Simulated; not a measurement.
# Te2W: the cell at several levels of theory, part 3 of 3

Plane waves.

**4. Relaxing with PBE-D4**

Contents of input.yaml:

```yaml
crystal:
  lattice:
    - [3.4998983364, 0.0, 0.0]
    - [-1.7499491682, 3.03100087, 0.0]
    - [0.0, 0.0, 13.7428106504]
  atoms:
    - { symbol: Te, position: [0.3333333333, 0.6666666667, 0.8828370512] }
    - { symbol: Te, position: [0.6666666667, 0.3333333333, 0.1171629488] }
    - { symbol: Te, position: [0.6666666667, 0.3333333333, 0.3828370512] }
    - { symbol: Te, position: [0.3333333333, 0.6666666667, 0.6171629488] }
    - { symbol: W, position: [0.3333333333, 0.6666666667, 0.25] }
    - { symbol: W, position: [0.6666666667, 0.3333333333, 0.75] }
kpoints:
  mp_grid: { grid: [12, 12, 2] }
hamiltonian:
  xc: pbe
  dispersion: d4
scf:
  occupations: { method: fermi_dirac, width: 0.02 }
relax:
  f_tol: 0.005
  cell: {}
```

Launch:

```console
$ dft run input.yaml --threads 2 --pin off --max-ram 18432MiB --backend cpu --events-out ev --progress --plain --runs-dir out
```

The log of the run:

```text
Engine: dft, x86_64-unknown-linux-gnu
Pseudopotentials: kind: paw
Pseudopotential: Te, paw, valence charge 16, recommended cutoff 420 eV (normal), Te.paw
Pseudopotential: W, paw, valence charge 14, recommended cutoff 420 eV (normal), W.paw
Functional definition: PBE
  parameter kappa = 0.804
  parameter beta = 0.06672455060314922
  exchange = pbe_x(kappa = kappa, mu = beta*pi^2/3)
  correlation = pbe_c(beta = beta)
Crystal: 6 atoms, lattice volume = 145.786 Å³
Basis set: ecut = 420 eV, 2835 PW (Γ), exchange–correlation on 48×48×192 points (8 copies of the dense FFT grid, shifted against one another)
Bands: 56, of which v1, the nominal top of the filled ones, is band 46 counted from 1 (45 counted from 0)
Symmetry: 24 space group operations
Space group: P63/mmc (ITA 194), of the structure as read, at distance tolerance 5.3e-5 Å
k-points: 38 of 288
Non-local potential: Te, projectors of the file, l = 0: 2, l = 1: 2, l = 2: 2, l = 3: 2
Non-local potential: W, projectors of the file, l = 0: 3, l = 1: 2, l = 2: 2, l = 3: 1
PAW form: soft (Blöchl's): semilocal exchange-correlation on the pseudo side does not see the compensation charge
PAW one-centre angular grid: Te, 590 points (default); XC on 64 Gauss nodes
PAW one-centre angular grid: W, 590 points (default); XC on 64 Gauss nodes
Initial density: superposition of atomic densities (neutral atoms: chi_scale 0, normalization atom), corrected by the library's trained network
Initial wavefunctions: pseudopotential atomic-orbital guess
Functional: x = pbe(κ = 0.804, μ = 0.2195149727645171), c = pbe(β = 0.06672455060314922)
SCF iter   1: F=—  HF=-48693.226532 eV  |F-HF|=—  |Δ(HF+E_count)|=         —  Δρ=4.04e-3  dr2=8.57e-3  ethr=1.77e-3  ⟨swp⟩=7.5  Hψ=9483  notcnv=0  defer=3
preconditioner: auto → Resta (q_TF=auto, 2.527 Å⁻¹)  ε∞=6.6  [insulator: Δε(μ)=0.770 eV  Ē_g=7.803 eV  σ=0.020 eV  W_gap=1.00  n_scr=52 (ndim 8)  ℏωp=18.5 eV  f_vac=0.013  D(μ)=0.00/eV (n_scr^D=0)  ε∞_Penn≈6.6]
SCF iter   2: F=—  HF=-48693.234028 eV  |F-HF|=—  |Δ(HF+E_count)|=   7.50e-3  Δρ=2.35e-3  dr2=2.59e-3  ethr=9.32e-6  ⟨swp⟩=2.0  Hψ=4465  notcnv=0  defer=111
SCF iter   3: F=—  HF=-48693.238081 eV  |F-HF|=—  |Δ(HF+E_count)|=   4.05e-3  Δρ=7.93e-4  dr2=1.25e-3  ethr=2.81e-6  ⟨swp⟩=2.0  Hψ=2915  notcnv=0  defer=111
SCF iter   4: F=—  HF=-48693.238379 eV  |F-HF|=—  |Δ(HF+E_count)|=   2.98e-4  Δρ=1.08e-4  dr2=2.00e-5  ethr=1.36e-6  ⟨swp⟩=2.0  Hψ=2533  notcnv=0  defer=111
SCF iter   5: F=—  HF=-48693.238385 eV  |F-HF|=—  |Δ(HF+E_count)|=   5.80e-6  Δρ=4.39e-5  dr2=3.86e-6  ethr=2.17e-8  ⟨swp⟩=2.0  Hψ=2695  notcnv=0  defer=111
SCF iter   6: F=—  HF=-48693.238389 eV  |F-HF|=—  |Δ(HF+E_count)|=   4.59e-6  Δρ=1.24e-5  dr2=2.82e-7  ethr=4.19e-9  ⟨swp⟩=2.0  Hψ=2698  notcnv=0  defer=111
SCF iter   7: F=-48693.238390 eV  HF=-48693.238390 eV  |F-HF|=1.48e-9  |Δ(HF+E_count)|=   1.08e-7  Δρ=4.20e-6  dr2=3.39e-8  ethr=1.09e-10  ⟨swp⟩=4.9  Hψ=6547  notcnv=0
SCF 1 converged in 7 iterations: F = -48693.238390 eV  dr2 = 3.39e-8
relax step   1: F+E_penalty+E_count = -48693.23838953 eV  Δ(F+E_penalty+E_count) = +0.000e0 eV  max|allowed force component| = 1.665e-3 eV/Å  Δτ_max = 0.0000 Å  P = +0.017 GPa  Ω = 145.786 Å³  (7 SCF iters, dr2 threshold 1.00e-7 eV, accepted)
Crystal: 6 atoms, lattice volume = 146.130 Å³
Basis set: ecut = 420 eV, 2837 PW (Γ), exchange–correlation on 48×48×192 points (8 copies of the dense FFT grid, shifted against one another)
Initial density: handed on by an earlier stage of this run
Initial wavefunctions: those handed on with the density
iter 1 solved again at ethr=1.07e-7 eV; its pass at ethr=3.10e-3 eV (dr2=9.81e-5 eV) is discarded
SCF iter   1: F=—  HF=-48693.238294 eV  |F-HF|=—  |Δ(HF+E_count)|=         —  Δρ=2.59e-4  dr2=9.82e-5  ethr=1.07e-7  ⟨swp⟩=3.0  Hψ=10151  notcnv=0
preconditioner: auto → Resta (q_TF=auto, 2.526 Å⁻¹)  ε∞=6.6  [insulator: Δε(μ)=0.778 eV  Ē_g=7.799 eV  σ=0.020 eV  W_gap=1.00  n_scr=52 (ndim 8)  ℏωp=18.4 eV  f_vac=0.010  D(μ)=0.00/eV (n_scr^D=0)  ε∞_Penn≈6.6]
SCF iter   2: F=—  HF=-48693.238284 eV  |F-HF|=—  |Δ(HF+E_count)|=   1.05e-5  Δρ=1.35e-4  dr2=1.81e-5  ethr=1.07e-7  ⟨swp⟩=2.0  Hψ=2269  notcnv=0
SCF iter   3: F=—  HF=-48693.238282 eV  |F-HF|=—  |Δ(HF+E_count)|=   1.86e-6  Δρ=7.13e-5  dr2=5.85e-6  ethr=1.97e-8  ⟨swp⟩=2.1  Hψ=2362  notcnv=0
SCF iter   4: F=—  HF=-48693.238274 eV  |F-HF|=—  |Δ(HF+E_count)|=   8.25e-6  Δρ=1.05e-5  dr2=2.92e-7  ethr=6.36e-9  ⟨swp⟩=2.1  Hψ=2587  notcnv=0
SCF iter   5: F=—  HF=-48693.238274 eV  |F-HF|=—  |Δ(HF+E_count)|=   6.26e-8  Δρ=4.01e-6  dr2=3.59e-8  ethr=3.18e-10  ⟨swp⟩=2.0  Hψ=2800  notcnv=0
SCF iter   6: F=-48693.238274 eV  HF=-48693.238274 eV  |F-HF|=1.15e-9  |Δ(HF+E_count)|=   2.71e-8  Δρ=9.26e-7  dr2=2.20e-9  ethr=1.19e-11  ⟨swp⟩=4.9  Hψ=6785  notcnv=0
SCF 2 converged in 6 iterations: F = -48693.238274 eV  dr2 = 2.20e-9
relax step   2: F+E_penalty+E_count = -48693.23827367 eV  Δ(F+E_penalty+E_count) = +1.159e-4 eV  max|allowed force component| = 1.322e-2 eV/Å  Δτ_max = 0.0048 Å  P = +0.005 GPa  Ω = 146.130 Å³  energy of the carried Pulay correction = -8.023e-5 eV  (6 SCF iters, dr2 threshold 1.10e-8 eV, rejected (line search))
Crystal: 6 atoms, lattice volume = 145.857 Å³
iter 1 solved again at ethr=6.67e-8 eV; its pass at ethr=3.10e-3 eV (dr2=6.13e-5 eV) is discarded
SCF iter   1: F=—  HF=-48693.238430 eV  |F-HF|=—  |Δ(HF+E_count)|=         —  Δρ=1.95e-4  dr2=5.87e-5  ethr=6.67e-8  ⟨swp⟩=3.0  Hψ=9642  notcnv=0
preconditioner: auto → Resta (q_TF=auto, 2.527 Å⁻¹)  ε∞=6.6  [insulator: Δε(μ)=0.770 eV  Ē_g=7.802 eV  σ=0.020 eV  W_gap=1.00  n_scr=52 (ndim 8)  ℏωp=18.4 eV  f_vac=0.010  D(μ)=0.00/eV (n_scr^D=0)  ε∞_Penn≈6.6]
SCF iter   2: F=—  HF=-48693.238427 eV  |F-HF|=—  |Δ(HF+E_count)|=   2.72e-6  Δρ=9.71e-5  dr2=9.62e-6  ethr=6.38e-8  ⟨swp⟩=2.0  Hψ=2310  notcnv=0
SCF iter   3: F=—  HF=-48693.238413 eV  |F-HF|=—  |Δ(HF+E_count)|=   1.43e-5  Δρ=5.42e-5  dr2=2.90e-6  ethr=1.05e-8  ⟨swp⟩=2.0  Hψ=2402  notcnv=0
SCF iter   4: F=—  HF=-48693.238402 eV  |F-HF|=—  |Δ(HF+E_count)|=   1.11e-5  Δρ=6.66e-6  dr2=1.08e-7  ethr=3.15e-9  ⟨swp⟩=2.0  Hψ=2640  notcnv=0
SCF iter   5: F=—  HF=-48693.238402 eV  |F-HF|=—  |Δ(HF+E_count)|=   1.25e-8  Δρ=2.47e-6  dr2=1.31e-8  ethr=1.17e-10  ⟨swp⟩=2.2  Hψ=2991  notcnv=0
SCF iter   6: F=—  HF=-48693.238402 eV  |F-HF|=—  |Δ(HF+E_count)|=   8.27e-9  Δρ=6.20e-7  dr2=1.19e-9  ethr=1.42e-11  ⟨swp⟩=2.0  Hψ=2808  notcnv=0
SCF iter   7: F=-48693.238402 eV  HF=-48693.238402 eV  |F-HF|=3.64e-11  |Δ(HF+E_count)|=  9.02e-10  Δρ=1.56e-7  dr2=3.80e-11  ethr=1.00e-12  ⟨swp⟩=3.6  Hψ=8361  notcnv=0
SCF 3 converged in 7 iterations: F = -48693.238402 eV  dr2 = 3.80e-11
relax step   3: F+E_penalty+E_count = -48693.23840204 eV  Δ(F+E_penalty+E_count) = -1.250e-5 eV  max|allowed force component| = 5.842e-3 eV/Å  Δτ_max = 0.0011 Å  P = +0.003 GPa  Ω = 145.857 Å³  energy of the carried Pulay correction = -1.725e-5 eV  (7 SCF iters, accepted)
Crystal: 6 atoms, lattice volume = 145.990 Å³
iter 1 solved again at ethr=4.85e-9 eV; its pass at ethr=3.10e-3 eV (dr2=4.47e-6 eV) is discarded
SCF iter   1: F=—  HF=-48693.238383 eV  |F-HF|=—  |Δ(HF+E_count)|=         —  Δρ=6.68e-5  dr2=5.05e-6  ethr=4.85e-9  ⟨swp⟩=3.0  Hψ=9795  notcnv=0
preconditioner: auto → Resta (q_TF=auto, 2.526 Å⁻¹)  ε∞=6.6  [insulator: Δε(μ)=0.774 eV  Ē_g=7.799 eV  σ=0.020 eV  W_gap=1.00  n_scr=52 (ndim 8)  ℏωp=18.4 eV  f_vac=0.010  D(μ)=0.00/eV (n_scr^D=0)  ε∞_Penn≈6.6]
SCF iter   2: F=—  HF=-48693.238380 eV  |F-HF|=—  |Δ(HF+E_count)|=   3.84e-6  Δρ=3.54e-5  dr2=1.44e-6  ethr=4.85e-9  ⟨swp⟩=2.0  Hψ=2339  notcnv=0
SCF iter   3: F=—  HF=-48693.238379 eV  |F-HF|=—  |Δ(HF+E_count)|=   1.19e-7  Δρ=1.55e-5  dr2=3.75e-7  ethr=1.56e-9  ⟨swp⟩=2.0  Hψ=2538  notcnv=0
SCF iter   4: F=—  HF=-48693.238379 eV  |F-HF|=—  |Δ(HF+E_count)|=   3.58e-8  Δρ=2.36e-6  dr2=1.13e-8  ethr=4.07e-10  ⟨swp⟩=2.0  Hψ=2593  notcnv=0
SCF iter   5: F=-48693.238379 eV  HF=-48693.238379 eV  |F-HF|=2.04e-10  |Δ(HF+E_count)|=  9.53e-10  Δρ=7.64e-7  dr2=1.18e-9  ethr=2.32e-12  ⟨swp⟩=5.0  Hψ=8047  notcnv=0
SCF 4 converged in 5 iterations: F = -48693.238379 eV  dr2 = 1.18e-9
relax step   4: F+E_penalty+E_count = -48693.23837945 eV  Δ(F+E_penalty+E_count) = +2.259e-5 eV  max|allowed force component| = 1.651e-3 eV/Å  Δτ_max = 0.0012 Å  P = -0.016 GPa  Ω = 145.990 Å³  energy of the carried Pulay correction = -4.742e-5 eV  (5 SCF iters, dr2 threshold 2.13e-9 eV, accepted)
Initial wavefunctions: pseudopotential atomic-orbital guess (no wavefunctions were taken with the density)
iter 1 solved again at ethr=7.96e-8 eV; its pass at ethr=3.10e-3 eV (dr2=7.32e-5 eV) is discarded
SCF iter   1: F=—  HF=-48693.238443 eV  |F-HF|=—  |Δ(HF+E_count)|=         —  Δρ=2.61e-6  dr2=2.61e-9  ethr=7.96e-8  ⟨swp⟩=3.8  Hψ=14851  notcnv=0
eigensolver tolerance schedule: the retry pair's looser diagonalisation over-reported the residual by 28095.34 of it (diagonalisation noise at 2.58 of the residual, at the tolerance the schedule requests for it); recorded, not acted on — ethr = c·dr2/N_el stays at c = 1.0e-1
preconditioner: auto → Resta (q_TF=auto, 2.526 Å⁻¹)  ε∞=6.6  [insulator: Δε(μ)=0.774 eV  Ē_g=7.800 eV  σ=0.020 eV  W_gap=1.00  n_scr=52 (ndim 8)  ℏωp=18.4 eV  f_vac=0.010  D(μ)=0.00/eV (n_scr^D=0)  ε∞_Penn≈6.6]
SCF iter   2: F=—  HF=-48693.238428 eV  |F-HF|=—  |Δ(HF+E_count)|=   1.51e-5  Δρ=1.41e-6  dr2=1.15e-9  ethr=2.83e-12  ⟨swp⟩=4.0  Hψ=5745  notcnv=0
SCF iter   3: F=—  HF=-48693.238428 eV  |F-HF|=—  |Δ(HF+E_count)|=  6.18e-10  Δρ=5.15e-7  dr2=3.15e-10  ethr=1.25e-12  ⟨swp⟩=3.0  Hψ=3933  notcnv=0
SCF iter   4: F=—  HF=-48693.238428 eV  |F-HF|=—  |Δ(HF+E_count)|=  1.02e-10  Δρ=1.57e-7  dr2=9.18e-11  ethr=1.00e-12  ⟨swp⟩=1.3  Hψ=2141  notcnv=0
SCF iter   5: F=-48693.238428 eV  HF=-48693.238428 eV  |F-HF|=7.28e-12  |Δ(HF+E_count)|=  2.18e-11  Δρ=7.25e-8  dr2=1.13e-11  ethr=1.00e-12  ⟨swp⟩=4.1  Hψ=5394  notcnv=0
SCF 5 converged in 5 iterations: F = -48693.238428 eV  dr2 = 1.13e-11
relax step   5: F+E_penalty+E_count = -48693.23842805 eV  Δ(F+E_penalty+E_count) = -4.861e-5 eV  max|allowed force component| = 1.650e-3 eV/Å  Δτ_max = 0.0000 Å  P = -0.016 GPa  Ω = 145.990 Å³  stress off target by 2.16e-2 GPa  SCF on the basis re-selected at this cell (its energy is not comparable with the rows above)  (5 SCF iters)
basis re-selected at this cell: Δ(F+E_penalty+E_count) = -4.861e-5 eV, ΔP = -0.000 GPa vs the last step (what re-selecting the basis moved, of the pressure what is left beyond the Pulay correction that the steps carried, after the strain that the cell walked since its last selection, with what the two solves' SCF thresholds leave and, on support functions, any second-order correction that the steps lacked; it is no measure of the basis error at this ecutwfc). This SCF's stress stands 2.16e-2 GPa from its target on what of the cell is left free (relax.cell.stress_tol is 5.00e-2 GPa) and its largest allowed force component is 1.65e-3 eV/Å (relax.f_tol is 5.00e-3 eV/Å): within both
SCF converged after 5 iterations
Free energy (F): -48693.238428 eV
Harris-Foulkes:  -48693.238428 eV  (|F-HF|=7.28e-12)
Internal energy: -48693.238428 eV  (E = F + TS)
E sigma→0 (E₀):  -48693.238428 eV
Fermi energy:    13.840416 eV
--- Per-component energies (eV) ---
  E_band       = -1160.301685
  E_kinetic    = 1628.649466
  E_local      = -6568.012988  (includes V_loc(G=0)·N_el)
  E_nonlocal   = -1236.545144
  E_hartree    = 3843.209296
  E_xc         = -1033.021521
  E_vxc        = -897.134083  (∫ρ·V_xc dr)
  E_paw        = -35776.951295  (= ΣΔE_a)
  E_vpaw       = -1773.676862  (= ΣTr[D̂ρ^β])
  E_aug_tail   = -0.000779  (compensation charges beyond the density's cutoff)
  E_ewald      = -9547.050574
  E_disp       = -3.514889  (pairwise vdW)
  E_smearing   = -0.000000  (= −TS)
  E_closure    = 0.000000  (closes the sum)
  Σ components = -48693.238428   (vs F -48693.238428, Δ=0.00e0)
--- Forces (eV/Å), atoms counted from 1 ---
  atom   1  Te     0.00000000    -0.00000000     0.00165044
  atom   2  Te     0.00000000     0.00000000    -0.00165044
  atom   3  Te     0.00000000     0.00000000     0.00165044
  atom   4  Te     0.00000000    -0.00000000    -0.00165044
  atom   5  W     -0.00000000    -0.00000000     0.00000000
  atom   6  W      0.00000000     0.00000000    -0.00000000
  max |Σ_I F_I| component: 1.39e-17 eV/Å
--- Stress (GPa, compression-positive) ---
       -0.021619       0.000000      -0.000000
        0.000000      -0.021619       0.000000
       -0.000000       0.000000      -0.005873
  P = ⅓ Tr σ = -0.0164 GPa (-0.164 kbar)
--- Relaxed structure (4 steps of the walk, 3 accepted, 1 SCFs on fresh bases) ---
  F+E_penalty+E_count = -48693.23842805 eV   max|allowed force component| = 1.650e-3 eV/Å   (the final SCF, on the basis selected at the relaxed cell)
  cell:  # Å, volume = 145.9901 Å³
    - [3.4999419517298156, 0.0, 0.0]
    - [-1.7499709758649078, 3.0310386419689097, 0.0]
    - [0.0, 0.0, 13.7616661348924]
  atoms:
    - { symbol: Te, position: [0.33333333333333326, 0.6666666666666665, 0.8826646111568802] }
    - { symbol: Te, position: [0.6666666666666665, 0.33333333333333326, 0.11733538884311955] }
    - { symbol: Te, position: [0.6666666666666665, 0.33333333333333326, 0.3826646111568804] }
    - { symbol: Te, position: [0.33333333333333326, 0.6666666666666665, 0.6173353888431197] }
    - { symbol: W, position: [0.33333333333333326, 0.6666666666666665, 0.25] }
    - { symbol: W, position: [0.6666666666666665, 0.33333333333333326, 0.7499999999999998] }
```

It took 23 s on 2 threads of AMD EPYC 7R13 (Zen 3), shared host; peak memory 0.71 GiB.

Ionic steps:

```tsv
step	energy change (meV/atom)	largest force (eV/Å)	pressure (GPa)	volume (Å³/atom)
1	0.0	0.0017	0.02	24.298
2*	0.0	0.0132	0.01	24.355
3	0.0	0.0058	0.00	24.310
4	0.0	0.0017	-0.02	24.332
5	0.0	0.0016	-0.02	24.332
```

A star marks a trial step that the optimiser took back.

The table lists every geometry solved, with passes on a fresh basis, whose energies don't compare exactly with the rows above.

|  | before | after | change |
| --- | --- | --- | --- |
| a (Å) | 3.500 | 3.500 | +0.00 % |
| c (Å) | 13.743 | 13.762 | +0.14 % |
| volume (Å³/atom) | 24.298 | 24.332 | +0.14 % |
| shortest distance (Å) | 2.723 | 2.723 | +0.00 % |
| space group | P6_3/mmc | P6_3/mmc | same |

**5. The cells side by side**

The summary covers parts 1 to 3.

```
       level  a (Å)   c (Å)  volume (Å³/atom)  space group  SCF geometries
  PBE-D3(BJ)  3.500  13.743            24.298     P6_3/mmc               8
r2SCAN+rVV10  3.539  14.206            25.684     P6_3/mmc               6
      PBE-D4  3.500  13.762            24.332     P6_3/mmc               5
```

In words: From the start to the first minimum the volume moved by -10.6 %. PBE-D3(BJ) gives the smallest cell and r2SCAN+rVV10 the largest; they differ by 5.7 % in volume, a mean of 1.9 % in length.
